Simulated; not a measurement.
A run on Ni3Ge that went wrong

Intended: Ni3Ge, PBE, plane waves and PAW. The input:

```yaml
crystal:
  lattice:
    - [3.5303341067, 0.0, 0.0]
    - [0.0, 3.5303341067, 0.0]
    - [0.0, 0.0, 3.5303341067]
  atoms:
    - { symbol: Ni, position: [0.5, 0.0, 0.5] }
    - { symbol: Ni, position: [0.0, 0.5, 0.5] }
    - { symbol: Ni, position: [0.5, 0.5, 0.0], spin: 2.0 }
    - { symbol: Ge, position: [0.0, 0.0, 0.0] }
basis:
  ecutwfc: 420
kpoints:
  mp_grid: { grid: [12, 12, 12] }
hamiltonian:
  xc: pbe
scf:
  occupations: { method: gaussian, width: 0.1 }
output:
  forces: true
  stress: true
  eigenvalues: true
  populations: true
magnetization:
  spin_polarized: false
```

Command:

```bash
dft run input.yaml --threads 1 --pin off --max-ram 2560MiB --backend cpu --events-out ev --progress --plain --runs-dir out
```

Output, shortened:

```text
Error: inconsistent input (magnetization.spin_polarized): false but per-atom `spin:`, `per_species`, `initial_magnetization`, `magnetic_field`, or `spin_locking` is set
```

Problem. Which fault does the input hold?
A. A Hubbard U on a species that isn't in the cell
B. Starting moments without spin polarisation
C. Lattice vectors in bohr read as angstrom
D. Plain mixing at a large step in a long cell
E. Too few SCF iterations allowed

Solution. B. Moments need two spin channels. The cure is the moments removed, as this run is meant to be without spin (a magnetic crystal would need spin polarisation switched on instead).

The change to the input:

```diff
 crystal:
   atoms:
-    - { symbol: Ni, position: [0.5, 0.5, 0.0], spin: 2.0 }
+    - { symbol: Ni, position: [0.5, 0.5, 0.0] }
-magnetization:
-  spin_polarized: false
```

With the mended input the run converges and gives a pressure of 8.44 GPa, no gap.

The mended run took 8.7 s on 1 thread of Intel(R) Xeon(R) Platinum 8259CL CPU @ 2.50GHz (Skylake/Cascade Lake), with other jobs on the host, peak memory 0.46 GiB.